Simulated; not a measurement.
# La–Se: does volume follow composition?

These are results of an electronic-structure code, DFT PBE, scalar-relativistic, plane waves, PAW, not measurements. Settings: cutoff 420 eV, Γ-centred meshes spaced at most about 0.3 Å⁻¹, and about 0.25 Å⁻¹ or finer for metals (2π included), Gaussian smearing. No spin polarisation.

These are the lowest structures computed at each composition that lie within 60 meV/atom of the hull of the phases computed. The zero of energy is the elements' standard structures at the same level; no fitted shifts are applied.

```csv
phase,form,source,x(Se),ΔE_f (eV/atom),V (Å³/atom)
LaSe,"rock salt type, Fm-3m","Materials Project, matches COD",0.500,-1.99,28.46
La3Se4,I-43d,COD,0.571,-2.02,?
La2Se3,I-42d,Materials Project,0.600,-2.03,28.28
La10Se19,P4_2/n,Materials Project,0.655,-1.81,26.82
LaSe2,P2_1/c,Materials Project,0.667,-1.76,26.39
```

Task: Fit volume against composition (a straight line in the spirit of Zen's rule, through the compounds alone) and estimate the volume per atom of La3Se4.

Result: Over the 4 rows the mean fraction of Se is 0.60550 and the mean volume is 27.488 Å³/atom. The sums of products of deviations are S_xx = 0.01739 and S_xy = -0.2075, so the slope is -0.2075/0.01739 = -11.93 (r = -0.88, rms misfit 0.43 Å³/atom). At 0.571 the line gives 27.488 + (-11.93) × (0.571 − 0.60550) = 27.90 Å³/atom. The computed value is 26.91 Å³/atom, so the line is off by +0.99 Å³/atom, more than the largest miss among the fitted rows (0.73 Å³/atom). The rows follow the line poorly, so composition alone is a weak guide to volume here. Its cell: I-43d (No. 220), a = 9.100 Å.

In LaSe Fm-3m an odd number of electrons in the primitive cell allows no gap without spin; a larger cell or a magnetic state could open one. A magnetic state wasn't ruled out in cells without spin, among them LaSe Fm-3m. The reference form of Se is held partly by dispersion forces, which this level lacks. Some structure types and database cells were kept out of the candidates from the start, so a known form may be missing.
